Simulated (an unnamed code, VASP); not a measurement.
# La2O3 (P-3m1) in two plane-wave programs, part 2 of 2

Wanted: the spread between two codes on one cell, functional and k mesh. The cell is taken from a series of runs on this material, whose earlier steps may have relaxed, scaled, displaced or heated it; both programs get it as it stands.

VASP 6.6.1 and the unnamed code.

So far. Step 2 (VASP: single point, HSE06): The run ends at a pressure of 2.36 GPa, with forces up to 0.064 eV/Å.

**3. The unnamed code: single point, HSE06**

Level of this step: the unnamed code beside VASP: Kohn-Sham DFT, plane waves, HSE06 (unnamed code).

The unnamed code runs on its PAW soft_1 files.

The same cell, functional, mesh and smearing now go to the unnamed code.

The input, input.yaml:

```yaml
crystal:
  lattice:
    - [3.9062097891, -2.87e-08, 0.0]
    - [-1.9531048697, 3.3828769242, 0.0]
    - [0.0, 0.0, 6.0410030221]
  atoms:
    - { symbol: La, position: [0.6666666667, 0.3333333333, 0.7546205369] }
    - { symbol: La, position: [0.3333333333, 0.6666666667, 0.2453794631] }
    - { symbol: O, position: [0.6666666667, 0.3333333333, 0.353995945] }
    - { symbol: O, position: [0.3333333333, 0.6666666667, 0.646004055] }
    - { symbol: O, position: [0.0, 0.0, 0.0] }
basis:
  ecutwfc: 420
  xc_grid: 2
hamiltonian:
  xc: hse06
  pseudopotentials: { kind: paw, paw: { folder: soft_1 } }
kpoints:
  mp_grid: { grid: [6, 6, 3] }
scf:
  occupations: { method: fermi_dirac, width: 0.01 }
  max_iter: 150
output:
  forces: true
  stress: true
checkpoint:
  write: "../hse06.run"
  compress: false
  write_wavefunctions: false
  write_every: 100000
```

On the command line:

```sh
> dft run input.yaml --threads 4 --pin off --max-ram 15073MiB --backend cpu --events-out ev --progress --plain --runs-dir out
```

Numbers of over 12 decimals in the logs are rounded to 6 here.

What it wrote:

```text
Warning: output.stress: scf.convergence.dr2_threshold = 1e-7 eV (the SCF's general default) is looser than the 5e-10 eV advised for a printed stress (1e-10 eV for each atom of the cell: 5). What an SCF threshold leaves in a stress goes as its square root, and in the free energy as the threshold itself, and one threshold admits the most on a small cell: [figures from the program's tests cut] Set scf.convergence.dr2_threshold to 5e-10 eV or tighter. The threshold is an SCF's pass mark: one that does not reach it within its budget of iterations ends unconverged, or closes short of it on a stop that the run arms, and scf.convergence.dr2_threshold's page says what that costs each kind of run
Warning: output.stress: scf.exx.energy_threshold = 1e-6 eV is looser than the 5e-8 eV advised for a stress under a hybrid functional (1e-8 eV for each atom of the cell: 5). Every SCF of the exchange loop can meet its threshold on dr2 while the loop round them stops early: no threshold on dr2 bounds what that leaves in the stress. Set scf.exx.energy_threshold to 5e-8 eV or tighter. The threshold is the loop's pass mark: a loop that does not reach it within its budget of cycles ends unconverged, and scf.exx.energy_threshold's page has the law
Engine: dft, aarch64-unknown-linux-gnu
Pseudopotentials: kind: paw
Pseudopotential: La, paw, valence charge 11, recommended cutoff 420 eV (normal), soft_1/La.paw
Pseudopotential: O, paw, valence charge 6, recommended cutoff 420 eV (normal), soft_1/O.paw
Functional definition: HSE06
  parameter a = 0.25
  parameter omega = 0.11/bohr
  exchange = pbe_x - a*pbe_x_sr(omega) + a*exact_x_sr(omega)
  correlation = pbe_c
Crystal: 5 atoms, lattice volume = 79.827 Å³
Basis set: ecut = 420 eV, 1533 PW (Γ), exchange–correlation on 54×54×90 points (8 copies of the dense FFT grid, shifted against one another)
Bands: 25, of which v1, the nominal top of the filled ones, is band 20 counted from 1 (19 counted from 0)
Symmetry: 12 space group operations
Space group: P-3m1 (ITA 164), of the structure as read, at distance tolerance 4.3e-5 Å
k-points: 17 of 108
Non-local potential: La, projectors of the file, l = 0: 3, l = 1: 2, l = 2: 2, l = 3: 3
Non-local potential: O, projectors of the file, l = 0: 2, l = 1: 2, l = 2: 1
PAW form: soft (Blöchl's): semilocal exchange-correlation on the pseudo side does not see the compensation charge
PAW frozen core: La, regenerated for the run's functional, and the local potential with it (the file was generated under x = pbe(κ = 0.804, μ = 0.219515), c = pbe(β = 0.066725))
PAW frozen core: O, regenerated for the run's functional, and the local potential with it (the file was generated under x = pbe(κ = 0.804, μ = 0.219515), c = pbe(β = 0.066725))
PAW one-centre angular grid: La, 590 points (default); XC on 64 Gauss nodes
PAW one-centre angular grid: O, 110 points (default); XC on 96 Gauss nodes
Initial density: superposition of atomic densities (chi_scale 0.1, normalization cell, long waves kept (reshape's long-wave potential 0.03 eV rms))
Initial wavefunctions: pseudopotential atomic-orbital guess
Functional: x = pbe(κ = 0.804, μ = 0.219515), c = pbe(β = 0.066725), warm-up for x = pbe(κ = 0.804, μ = 0.219515) + 0.25 (exact − pbe) at short range (hse, ω = 0.207870 Å⁻¹), c = pbe(β = 0.066725); HSE06 as pw.x's `hse` composes it (authors' and Libxc's form: `xc: wpbeh`)
SCF iter   1: F=—  HF=-14212.357116 eV  |F-HF|=—  |Δ(HF+E_count)|=         —  Δρ=5.69e-2  dr2=2.39e0  ethr=1.00e-1  ⟨swp⟩=3.0  Hψ=1281  notcnv=0
preconditioner: auto → none  [insulator: Δε(μ)=3.149 eV  Ē_g=11.803 eV  σ=0.010 eV  W_gap=1.00  n_scr=22 (ndim 8)  ℏωp=24.9 eV  f_vac=0.000  D(μ)=0.00/eV (n_scr^D=0)]
SCF iter   2: F=—  HF=-14212.719336 eV  |F-HF|=—  |Δ(HF+E_count)|=   3.62e-1  Δρ=4.65e-2  dr2=1.91e0  ethr=5.97e-3  ⟨swp⟩=6.8  Hψ=1711  notcnv=0  defer=1
SCF iter   3: F=—  HF=-14212.385161 eV  |F-HF|=—  |Δ(HF+E_count)|=   3.34e-1  Δρ=1.86e-2  dr2=2.07e-1  ethr=4.78e-3  ⟨swp⟩=5.4  Hψ=1103  notcnv=0  defer=3
SCF iter   4: F=—  HF=-14212.485465 eV  |F-HF|=—  |Δ(HF+E_count)|=   1.00e-1  Δρ=1.74e-2  dr2=2.35e-1  ethr=5.18e-4  ⟨swp⟩=8.0  Hψ=1547  notcnv=0  defer=11
iter 5 solved again at ethr=2.32e-5 eV; its pass at ethr=5.18e-4 eV (dr2=9.30e-3 eV) is discarded
SCF iter   5: F=—  HF=-14212.446004 eV  |F-HF|=—  |Δ(HF+E_count)|=   3.95e-2  Δρ=3.66e-3  dr2=6.95e-3  ethr=2.32e-5  ⟨swp⟩=8.4  Hψ=2758  notcnv=1  defer=33
eigensolver tolerance schedule: the retry pair's looser diagonalisation over-reported the residual by 0.34 of it (diagonalisation noise at 0.36 of the residual, at the tolerance the schedule requests for it); recorded, not acted on — ethr = c·dr2/N_el stays at c = 1.0e-1
SCF iter   6: F=-14212.448005 eV  HF=-14212.448589 eV  |F-HF|=5.84e-4  |Δ(HF+E_count)|=   2.59e-3  Δρ=1.28e-3  dr2=9.37e-4  ethr=1.74e-5  ⟨swp⟩=7.5  Hψ=1385  notcnv=0  defer=12
SCF 1 stopped early in 6 iterations: F = -14212.448005 eV  dr2 = 9.37e-4
  greatest PAW one-centre occupation: 0.971 electrons in one spin orbital (limit 2), on the La atom at site 1 (counted from 0), in its partial waves of l = 0
Initial density: handed on by an earlier stage of this run
Initial wavefunctions: those handed on with the density
[...]
Frozen-core exchange: fock
SCF iter   1: F=—  HF=-14221.041225 eV  |F-HF|=—  |Δ(HF+E_count)|=         —  Δρ=1.30e-2  dr2=2.40e-1  ethr=2.34e-5  ⟨swp⟩=15.9  Hψ=2871  notcnv=0
preconditioner: auto → none  [insulator: Δε(μ)=5.581 eV  Ē_g=15.758 eV  σ=0.010 eV  W_gap=1.00  n_scr=22 (ndim 8)  ℏωp=24.9 eV  f_vac=0.020  D(μ)=0.00/eV (n_scr^D=0)]
SCF iter   2: F=—  HF=-14220.973925 eV  |F-HF|=—  |Δ(HF+E_count)|=   6.73e-2  Δρ=8.16e-3  dr2=7.22e-2  ethr=2.34e-5  ⟨swp⟩=7.3  Hψ=2035  notcnv=0  defer=64
SCF iter   3: F=—  HF=-14220.961685 eV  |F-HF|=—  |Δ(HF+E_count)|=   1.22e-2  Δρ=2.09e-3  dr2=6.81e-3  ethr=2.34e-5  ⟨swp⟩=6.9  Hψ=1653  notcnv=0  defer=7
[...]
SCF iter   5: F=—  HF=-14220.991475 eV  |F-HF|=—  |Δ(HF+E_count)|=   9.35e-4  Δρ=4.84e-4  dr2=1.28e-4  ethr=7.28e-6  ⟨swp⟩=6.1  Hψ=1310  notcnv=0  defer=24
SCF iter   6: F=—  HF=-14220.992022 eV  |F-HF|=—  |Δ(HF+E_count)|=   5.47e-4  Δρ=2.90e-4  dr2=5.44e-5  ethr=2.34e-7  ⟨swp⟩=6.3  Hψ=1795  notcnv=0  defer=66
SCF iter   7: F=-14220.992003 eV  HF=-14220.992008 eV  |F-HF|=4.94e-6  |Δ(HF+E_count)|=   1.40e-5  Δρ=8.19e-5  dr2=6.88e-6  ethr=1.34e-7  ⟨swp⟩=4.6  Hψ=1089  notcnv=0  defer=52
SCF 2 stopped early in 7 iterations: F = -14220.992003 eV  dr2 = 6.88e-6
  Residual-converged pass: ⟨swp⟩=4.8  Hψ=1664  notcnv=0  max |occ|·‖R‖ = 6.5e-6 eV (tolerance 6.7e-6 eV)  dr2=5.31e-6  dr2_onsite=2.01e-7  max |Δocc| = 0.0e0
  greatest PAW one-centre occupation: 0.977 electrons in one spin orbital (limit 2), on the La atom at site 1 (counted from 0), in its partial waves of l = 0
hybrid outer 1: dexx = +3.414e-2 eV, tail = 2.05e-4 eV
Exchange kernel: α = 0.2500, screened, ω = 0.2079 Å⁻¹, Wigner–Seitz truncation, v(0) = 1045.2819 eV·Å³, q-mesh 6×6×3, nearest image of the exchange supercell L = 18.12 Å, pair-density grid 24×24×30, without the augmentation charges, whose exchange is taken in its separable form by FFT convolution over the k-point mesh (sized by the pseudopotential files, 24×24×45 at the most), smooth part of the exact exchange by density-matrix convolution
Frozen-core exchange: fock
SCF iter   1: F=—  HF=-14220.989488 eV  |F-HF|=—  |Δ(HF+E_count)|=         —  Δρ=1.77e-4  dr2=2.59e-5  ethr=2.56e-6  ⟨swp⟩=10.9  Hψ=1360  notcnv=0
preconditioner: auto → none  [insulator: Δε(μ)=5.376 eV  Ē_g=15.382 eV  σ=0.010 eV  W_gap=1.00  n_scr=22 (ndim 8)  ℏωp=24.9 eV  f_vac=0.025  D(μ)=0.00/eV (n_scr^D=0)]
SCF iter   2: F=—  HF=-14220.989491 eV  |F-HF|=—  |Δ(HF+E_count)|=   3.40e-6  Δρ=7.92e-5  dr2=6.86e-6  ethr=6.36e-8  ⟨swp⟩=5.0  Hψ=1196  notcnv=0
SCF iter   3: F=—  HF=-14220.989490 eV  |F-HF|=—  |Δ(HF+E_count)|=   1.39e-6  Δρ=2.87e-5  dr2=1.15e-6  ethr=1.59e-8  ⟨swp⟩=4.8  Hψ=1266  notcnv=0
SCF iter   4: F=—  HF=-14220.989493 eV  |F-HF|=—  |Δ(HF+E_count)|=   3.59e-6  Δρ=8.76e-6  dr2=4.96e-8  ethr=2.31e-9  ⟨swp⟩=6.5  Hψ=1649  notcnv=0  defer=29
SCF iter   5: F=—  HF=-14220.989493 eV  |F-HF|=—  |Δ(HF+E_count)|=   6.65e-9  Δρ=2.73e-6  dr2=1.96e-8  ethr=1.10e-10  ⟨swp⟩=5.1  Hψ=1158  notcnv=0  defer=42
SCF iter   6: F=—  HF=-14220.989494 eV  |F-HF|=—  |Δ(HF+E_count)|=   1.60e-7  Δρ=7.60e-6  dr2=4.83e-8  ethr=1.50e-11  ⟨swp⟩=6.7  Hψ=1971  notcnv=0  defer=47
SCF iter   7: F=-14220.989494 eV  HF=-14220.989494 eV  |F-HF|=9.48e-10  |Δ(HF+E_count)|=   1.32e-8  Δρ=9.84e-7  dr2=1.30e-9  ethr=1.50e-11  ⟨swp⟩=6.5  Hψ=1648  notcnv=0  defer=31
SCF 3 converged in 7 iterations: F = -14220.989494 eV  dr2 = 1.30e-9
  Residual-converged pass: ⟨swp⟩=3.5  Hψ=1113  notcnv=0  max |occ|·‖R‖ = 7.0e-7 eV (tolerance 7.0e-7 eV)  dr2=1.31e-9  dr2_onsite=2.52e-11  max |Δocc| = 0.0e0
hybrid outer 2: dexx = +4.261e-6 eV, tail = 4.06e-8 eV, Δε = 6.44e-3 eV (about 1.42e-4 eV left of the loop's levels), ΔF = 2.51e-3 eV/Å (tail 7.54e-4)
hybrid SCF converged: 2 outer / 14 inner (+6 warm-up), last move |dexx| = 4.26e-6 eV, tail = 4.06e-8 eV
Stability not checked: this state was not tested for a lower state beside it, because the functional holds exact exchange (a hybrid, or Hartree-Fock), whose exchange loop this test does not read (fock_operator; see scf.lower_state_search)
Free energy (F): -14220.989493 eV
Frozen-core exchange: fock
Harris-Foulkes:  -14220.989493 eV  (|F-HF|=9.48e-10)
Internal energy: -14220.989493 eV  (E = F + TS)
E sigma→0 (E₀):  -14220.989493 eV
Fermi energy:    11.657908 eV
--- Per-component energies (eV) ---
  E_band       = -61.529540
  E_kinetic    = 887.295480
  E_local      = -1461.733578  (includes V_loc(G=0)·N_el)
  E_nonlocal   = 324.185436
  E_hartree    = 551.015361
  E_xc         = -407.768903
  E_vxc        = -456.638335  (∫ρ·V_xc dr)
  E_exx        = -102.785795  (= α·E_x^exact, valence–valence)
  E_paw        = -11323.894736  (= ΣΔE_a)
  E_vpaw       = -251.098478  (= ΣTr[D̂ρ^β])
  E_aug_tail   = 0.002263  (compensation charges beyond the density's cutoff)
  E_ewald      = -2686.887046
  E_core_change = -0.417975  (= ΣΔE_core)
  E_smearing   = -0.000000  (= −TS)
  E_closure    = -0.000000  (closes the sum)
  Σ components = -14220.989493   (vs F -14220.989493, Δ=0.00e0)
--- Forces (eV/Å), atoms counted from 1 ---
  atom   1  La    -0.00000000    -0.00000000    -0.05078628
  atom   2  La     0.00000000     0.00000000     0.05078628
  atom   3  O      0.00000000     0.00000000    -0.03888784
  atom   4  O      0.00000000    -0.00000000     0.03888784
  atom   5  O      0.00000000    -0.00000000     0.00000000
  max |Σ_I F_I| component: 1.85e-17 eV/Å
--- Stress (GPa, compression-positive) ---
        2.532001      -0.000000       0.000000
        0.000000       2.532001      -0.000000
        0.000000      -0.000000       2.833511
  P = ⅓ Tr σ = 2.6325 GPa (26.325 kbar)
--- Band table (eV; the first three rows and the last of 17) ---
  k-point 0: bands = [... 16 lower, 7.1689, 8.5927, 8.5927, 8.9001, 15.1955, 15.2708]
  k-point 1: bands = [... 16 lower, 7.7418, 8.3957, 8.6748, 8.6748, 15.5679, 15.5679]
  k-point 2: bands = [... 16 lower, 7.7989, 8.2195, 8.5860, 8.8034, 15.1479, 15.5292]
  k-point 16: bands = [... 16 lower, 8.3126, 8.6157, 8.6157, 8.8469, 14.7214, 16.0564]
  guard bands above this table: 3 of the run's 25 bands. The solve was not asked for them (output.publish_guard_bands: true or output.eigenvalues: true publishes all)
```

It took 29 s on 4 threads of Arm Neoverse V2, shared host; peak memory 1.7 GiB.

The column dr2 measures how far the density is from self-consistency, as an energy; F and HF (Harris–Foulkes) agree once it is small.

The run ends at a pressure of 2.63 GPa, with forces up to 0.051 eV/Å.

**4. Differences**

Known differences besides the potentials themselves: exact exchange at q = 0 is treated differently, which shows on coarse meshes; VASP keeps PBE cores, the unnamed code makes them for the functional; the cutoff is 420 eV in the unnamed code and 520 eV in VASP; VASP takes a coarser grid for exact exchange (PRECFOCK = Fast). Total energies have different zeros and are not compared.

Both answers:

```csv
quantity,unnamed code,VASP,difference
pressure (GPa),2.63,2.36,+0.28
gap on the k mesh (eV),5.379,5.382,-0.003
```

Forces (eV/Å; atoms numbered as in POSCAR):

```csv
atom,"unnamed code x, y, z","VASP x, y, z"
La1,"0.000, 0.000, -0.051","0.000, 0.000, -0.064"
La2,"0.000, 0.000, 0.051","0.000, 0.000, 0.064"
O3,"0.000, 0.000, -0.039","0.000, 0.000, -0.042"
O4,"0.000, 0.000, 0.039","0.000, 0.000, 0.042"
O5,"0.000, 0.000, 0.000","0.000, 0.000, 0.000"
```

The forces differ by 4.8 meV/Å r.m.s., which is 17.3 % of the r.m.s. force of 0.028 eV/Å (both taken over all components). A gap on the mesh is an upper bound, since the band edges may lie between its points.

**5. What came out**

```yaml
difference_in_gap_on_the_k_mesh_single_point_hse06: -0.0030 eV
```

What this shows: The difference in gap on the k mesh is -0.0030 eV (single point, HSE06), within the 0.08 eV picked in this series as the mark of a large difference. Such differences can come from data sets, numerical settings and the points named under the comparisons, not from the functional's error against experiment.

[Lines on the potential files, build, host, timing and source positions are cut from VASP's logs without a mark.]

[Logs are printed without paths, hosts, clocks, repeated set-up lines and the standing remarks that a program may print on its own settings, such as how far it seeks lower states.]

[Hosts, paths, dates, database ids (printed as entryN), source tags and the programs' standing remarks are cut or masked in the printed files.]

[VASP runs that did not converge can be left out without a line of their own.]
